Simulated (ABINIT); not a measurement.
# TaRu (P4/mmm) in ABINIT: convergence with smearing width

Aim: find how far smearing width must go before the results for TaRu settle, at r2SCAN. This setting moves, with any that are tied to it; all else stays.

Everything below comes from runs of ABINIT 10.8.3 (patched build). Logs are shortened: lines on timing, memory, paths and dates and some standing lists are left out, and cuts for length are marked. The log counts tension as positive stress, the text compression.

## Step 1: The crystal as given

It takes space group P4/mmm (No. 123, tetragonal). Conventional cell: a = 3.053 Å, b = 3.053 Å, c = 3.389 Å, α = 90.00°, β = 90.00°, γ = 90.00°. Ta (site symmetry 4/mmm) has 8 Ru at 2.74 Å and 4 Ta at 3.05 Å as nearest neighbours. Ru (site symmetry 4/mmm) is surrounded by 8 Ta at 2.74 Å and 4 Ru at 3.05 Å.

## Step 2: With smearing width 0.272 eV

Input file run.abi:

```
pp_dirpath "./"
pseudos "Ta.GGA_PBE-JTH.xml, Ru.GGA_PBE-JTH.xml"

acell 3*1.0 Angstrom
rprim
     3.0530000000     0.0000000000     0.0000000000
     0.0000000000     3.0530000000     0.0000000000
     0.0000000000     0.0000000000     3.3890000000
ntypat 2
znucl 73 44
natom 2
typat 1 2
xcart
     1.5265000000     1.5265000000     1.6945000000
     0.0000000000     0.0000000000     0.0000000000 Angstrom

ecut 23.0
pawecutdg 45.0

kptopt 1
ngkpt 9 9 8
nshiftk 1
shiftk 0.0 0.0 0.0

ixc -497498
usekden 1
pawxcdev 0

nband 19
occopt 4
tsmear 0.00999582

nstep 100
tolvrs 1.0e-7

iomode 3
prtwf 0
prtden 0
prteig 0
prtebands 0
```

Potentials or basis: JTH PAW PBE v2.0.

The run is started by

```bash
$ abinit run.abi > log 2>&1
```

run.abo:

```text
.Version 10.8.3 of ABINIT
 Symmetries : space group P4/m m m (#123); Bravais tP (primitive tetrag.)
================================================================================
 Values of the parameters that define the memory need of the present run
     intxc =       0    ionmov =       0      iscf =      17    lmnmax =      18
     lnmax =       6     mgfft =      30  mpssoang =       3    mqgrid =    3001
     natom =       2  nloc_mem =       2    nspden =       1   nspinor =       1
    nsppol =       1      nsym =      16    n1xccc =       1    ntypat =       2
    occopt =       4   xclevel =       2
       mpw =        1144          nfft =       21870          nkpt =          75
 PAW method is used; the additional fine FFT grid is defined by:
   mgfftf=        40    nfftf =     51840
================================================================================
================================================================================

--------------------------------------------------------------------------------
------------- Echo of variables that govern the present computation ------------
--------------------------------------------------------------------------------
 -outvars: echo values of preprocessed input variables --------
            acell      1.8897261259E+00  1.8897261259E+00  1.8897261259E+00 Bohr
              amu      1.80947900E+02  1.01070000E+02
             ecut      2.30000000E+01 Hartree
                       outvar_i_n : Printing only first  50 k-points.
              ixc     -497498
                       outvar_i_n : Printing only first  50 k-points.
         kptrlatt        9    0    0      0    9    0      0    0    8
          kptrlen      5.12342547E+01
            natom           2
            nband          19
            ngfft          27      27      30
          ngfftdg          36      36      40
             nkpt          75
            nstep         100
             nsym          16
           ntypat           2
                       prtocc : prtvol=0, do not print more k-points.
           occopt           4
        pawecutdg      4.50000000E+01 Hartree
         pawxcdev           0
           prtden           0
        prtebands           0
           prteig           0
          prtkden           1
            prtwf           0
            rprim      3.0530000000E+00  0.0000000000E+00  0.0000000000E+00
                       0.0000000000E+00  3.0530000000E+00  0.0000000000E+00
                       0.0000000000E+00  0.0000000000E+00  3.3890000000E+00
          spgroup         123
           tolvrs      1.00000000E-07
           tsmear      9.99582000E-03 Hartree
            typat      1  2
          usekden           1
           useylm           1
                       outvars : Printing only first  50 k-points.
           xangst      1.5265000000E+00  1.5265000000E+00  1.6945000000E+00
                       0.0000000000E+00  0.0000000000E+00  0.0000000000E+00
            xcart      2.8846669312E+00  2.8846669312E+00  3.2021409204E+00
                       0.0000000000E+00  0.0000000000E+00  0.0000000000E+00
             xred      5.0000000000E-01  5.0000000000E-01  5.0000000000E-01
                       0.0000000000E+00  0.0000000000E+00  0.0000000000E+00
[... 137 lines left out ...]
       0.000000000000      0.000000000000      0.000000000000
 rms dE/dt=  0.0000E+00; max dE/dt=  0.0000E+00; dE/dt below (all hartree)
    1       0.000000000000      0.000000000000      0.000000000000
    2       0.000000000000      0.000000000000      0.000000000000

 cartesian coordinates (angstrom) at end:
    1      1.52650000000000     1.52650000000000     1.69450000000000
    2      0.00000000000000     0.00000000000000     0.00000000000000

 cartesian forces (hartree/bohr) at end:
    1     -0.00000000000000    -0.00000000000000    -0.00000000000000
    2     -0.00000000000000    -0.00000000000000    -0.00000000000000
 frms,max,avg= 0.0000000E+00 0.0000000E+00   0.000E+00  0.000E+00  0.000E+00 h/b

 cartesian forces (eV/Angstrom) at end:
    1     -0.00000000000000    -0.00000000000000    -0.00000000000000
    2     -0.00000000000000    -0.00000000000000    -0.00000000000000
 frms,max,avg= 0.0000000E+00 0.0000000E+00   0.000E+00  0.000E+00  0.000E+00 e/A
 length scales=  1.889726125908  1.889726125908  1.889726125908 bohr
              =  1.000000000000  1.000000000000  1.000000000000 angstroms
 Fermi (or HOMO) energy (hartree) =   0.27597   Average Vxc (hartree)=  -0.50676
 Eigenvalues (hartree) for nkpt=  75  k points:
 kpt#   1, nband= 19, wtk=  0.00154, kpt=  0.0000  0.0000  0.0000 (reduced coord)
  -2.48952   -2.31583   -1.35878   -1.35657   -1.35657   -1.05486   -1.04966   -1.04966
  -0.06176    0.04835    0.05716    0.18087    0.18087    0.21312    0.29338    0.34482
   0.43948    0.44102    0.44102
      occupation numbers for kpt#   1
   2.00000    2.00000    2.00000    2.00000    2.00000    2.00000    2.00000    2.00000
   2.00000    2.00000    2.00000    2.00000    2.00000    2.00000    0.00524    0.00000
   0.00000    0.00000    0.00000
 prteigrs : prtvol=0 or 1, do not print more k-points.

--- !EnergyTerms
iteration_state     : {dtset: 1, }
comment             : Components of total free energy in Hartree
kinetic             :  1.74758319128712E+01
hartree             :  2.34218278943090E+01
xc                  : -1.12986776806810E+01
Ewald energy        : -1.28832618219827E+02
psp_core            :  1.48379639377999E+01
local_psp           : -5.98624683141236E+01
PAW spherical_terms :  4.67028932338587E+01
internal            : -9.75552472357929E+01
'-kT*entropy'       : -5.71371670111095E-04
total_energy        : -9.75558186074630E+01
total_energy_eV     : -2.65462906067054E+03
...

--- !EnergyTermsDC
iteration_state     : {dtset: 1, }
comment             : '"Double-counting" decomposition of free energy'
band_energy         : -2.22435279776256E+01
Ewald energy        : -1.28832618219827E+02
psp_core            :  1.48379639377999E+01
xc_dc               : -2.55526807605620E+01
PAW spherical_terms :  6.42356351039869E+01
internal            : -9.75552279162277E+01
'-kT*entropy'       : -5.71371670111095E-04
total_energy_dc     : -9.75557992878978E+01
total_energy_dc_eV  : -2.65462853495839E+03
...

--- !EnergyTermsWithPAWCore
iteration_state     : {dtset: 1, }
comment             : 'Components of total free energy, including PAW core contributions'
Total energy        : -2.01369365269414E+04
Total energy DC     : -2.01369365076218E+04
Total energy (eV)   : -5.47953957645405E+05
Total energy DC (eV): -5.47953957119692E+05
...

 Cartesian components of stress tensor (hartree/bohr^3)
  sigma(1 1)=  1.53527260E-05  sigma(3 2)=  0.00000000E+00
  sigma(2 2)=  1.53527260E-05  sigma(3 1)=  0.00000000E+00
  sigma(3 3)=  2.87933677E-05  sigma(2 1)=  0.00000000E+00

-Cartesian components of stress tensor (GPa)         [Pressure= -5.8351E-01 GPa]
- sigma(1 1)=  4.51692794E-01  sigma(3 2)=  0.00000000E+00
- sigma(2 2)=  4.51692794E-01  sigma(3 1)=  0.00000000E+00
- sigma(3 3)=  8.47130125E-01  sigma(2 1)=  0.00000000E+00

== END DATASET(S) ==============================================================
================================================================================

 -outvars: echo values of variables after computation  --------
            acell      1.8897261259E+00  1.8897261259E+00  1.8897261259E+00 Bohr
           etotal     -9.7555799288E+01
            fcart     -0.0000000000E+00 -0.0000000000E+00 -0.0000000000E+00
                      -0.0000000000E+00 -0.0000000000E+00 -0.0000000000E+00
            rprim      3.0530000000E+00  0.0000000000E+00  0.0000000000E+00
                       0.0000000000E+00  3.0530000000E+00  0.0000000000E+00
                       0.0000000000E+00  0.0000000000E+00  3.3890000000E+00
           strten      1.5352726023E-05  1.5352726023E-05  2.8793367712E-05
                       0.0000000000E+00  0.0000000000E+00  0.0000000000E+00
           xangst      1.5265000000E+00  1.5265000000E+00  1.6945000000E+00
                       0.0000000000E+00  0.0000000000E+00  0.0000000000E+00
             xred      5.0000000000E-01  5.0000000000E-01  5.0000000000E-01
                       0.0000000000E+00  0.0000000000E+00  0.0000000000E+00
 Calculation completed.
```

Wall time 3 min (1 thread of Arm Neoverse V2, shared host); peak memory 0.16 GiB.

What came out:

```
Free energy                                           : -2654.6285 eV
Pressure                                              : -0.6 GPa
Band gap on the k mesh                                : none (metal or under the smearing width)
Valence electrons inside the program's atomic spheres : Ta 10.53; Ru 13.79
```

## Step 3: With smearing width 0.2 eV

Changes to run.abi since step 2:

```diff
@@ -30,3 +30,3 @@
 occopt 4
-tsmear 0.00999582
+tsmear 0.00734986
```

Potentials or basis: JTH PAW PBE v2.0.

The run is started by

```bash
$ abinit run.abi > log 2>&1
```

It took 3 min on 1 thread of Arm Neoverse V2, shared host; peak memory 0.16 GiB.

It converged, with:

* Free energy: -2654.6247 eV
* Pressure: -0.6 GPa
* Band gap on the k mesh: none (metal or under the smearing width)
* Valence electrons inside the program's atomic spheres: Ta 10.53; Ru 13.79

## Step 4: With smearing width 0.136 eV

Changes to run.abi since step 3:

```diff
@@ -30,3 +30,3 @@
 occopt 4
-tsmear 0.00734986
+tsmear 0.00499791
```

The run is started by

```bash
$ abinit run.abi > log 2>&1
```

Run time: 3 min. Hardware: 1 thread of Arm Neoverse V2, shared host; peak memory 0.16 GiB.

Results (log left out):

```yaml
Free_energy: -2654.6223 eV
Pressure: -0.6 GPa
Band_gap_on_the_k_mesh: none (metal or under the smearing width)
Valence_electrons_inside_the_program's_atomic_spheres: Ta 10.53; Ru 13.79
```

## Step 5: With smearing width 0.1 eV

Changes to run.abi since step 4:

```diff
@@ -30,3 +30,3 @@
 occopt 4
-tsmear 0.00499791
+tsmear 0.00367493
```

The run is started by

```bash
$ abinit run.abi > log 2>&1
```

Wall time 3.1 min (1 thread of Arm Neoverse V2, shared host); peak memory 0.16 GiB.

It converged, with:

- Free energy: -2654.6217 eV
- Pressure: -0.5 GPa
- Band gap on the k mesh: none (metal or under the smearing width)
- Valence electrons inside the program's atomic spheres: Ta 10.53; Ru 13.79

## Step 6: With smearing width 0.05 eV

Changes to run.abi since step 5:

```diff
@@ -30,3 +30,3 @@
 occopt 4
-tsmear 0.00367493
+tsmear 0.00183747
```

Potentials or basis: JTH PAW PBE v2.0.

The run is started by

```bash
$ abinit run.abi > log 2>&1
```

Run time: 3.1 min. Hardware: 1 thread of Arm Neoverse V2, shared host; peak memory 0.16 GiB.

The run converged. Its results:

- Free energy: -2654.6216 eV
- Pressure: -0.5 GPa
- Band gap on the k mesh: none (metal or under the smearing width)
- Valence electrons inside the program's atomic spheres: Ta 10.53; Ru 13.79

## Step 7: With smearing width 0.025 eV

Changes to run.abi since step 6:

```diff
@@ -30,3 +30,3 @@
 occopt 4
-tsmear 0.00183747
+tsmear 0.00091873
```

The run is started by

```bash
$ abinit run.abi > log 2>&1
```

Run time: 3.1 min. Hardware: 1 thread of Arm Neoverse V2, shared host; peak memory 0.16 GiB.

The run converged. Its results:

```
Free energy                                           : -2654.6215 eV
Pressure                                              : -0.6 GPa
Band gap on the k mesh                                : none (metal or under the smearing width)
Valence electrons inside the program's atomic spheres : Ta 10.53; Ru 13.79
```

## Step 8: With smearing width 0.01 eV

Changes to run.abi since step 7:

```diff
@@ -30,3 +30,3 @@
 occopt 4
-tsmear 0.00091873
+tsmear 0.00036749
```

The run is started by

```bash
$ abinit run.abi > log 2>&1
```

It took 2.9 min on 1 thread of Arm Neoverse V2, shared host; peak memory 0.16 GiB.

Results (log left out):

- Free energy: -2654.6215 eV
- Pressure: -0.6 GPa
- Band gap on the k mesh: none (metal or under the smearing width)
- Valence electrons inside the program's atomic spheres: Ta 10.53; Ru 13.79

## Step 9: The series at a glance

```
smearing width  energy less the tightest run (meV/atom)  pressure (GPa)  SCF cycles  CPU time (s)  peak memory (GiB)
      0.272 eV                                    -3.50           -0.58          16           180               0.16
        0.2 eV                                    -1.59           -0.60          16           180               0.16
      0.136 eV                                    -0.41           -0.57          16           180               0.16
        0.1 eV                                    -0.11           -0.55          16           180               0.16
       0.05 eV                                    -0.02           -0.55          17           190               0.16
      0.025 eV                                     0.00           -0.58          17           180               0.16
       0.01 eV                                     0.00           -0.60          16           170               0.16
```

Against the tightest run, the energy stays within 1 meV/atom from 0.136 eV on; the pressure stays within 0.1 GPa from 0.272 eV on. Narrower smearing needs a denser k mesh, so at a fixed mesh the narrowest width isn't the most accurate. The tightest run that finished is the yardstick and may itself not be fully converged.

Caveats: totals of a meta-GGA on PAW files have another zero than those of a GGA; the PAW data sets were made with another functional, which shifts forces and pressure a little.
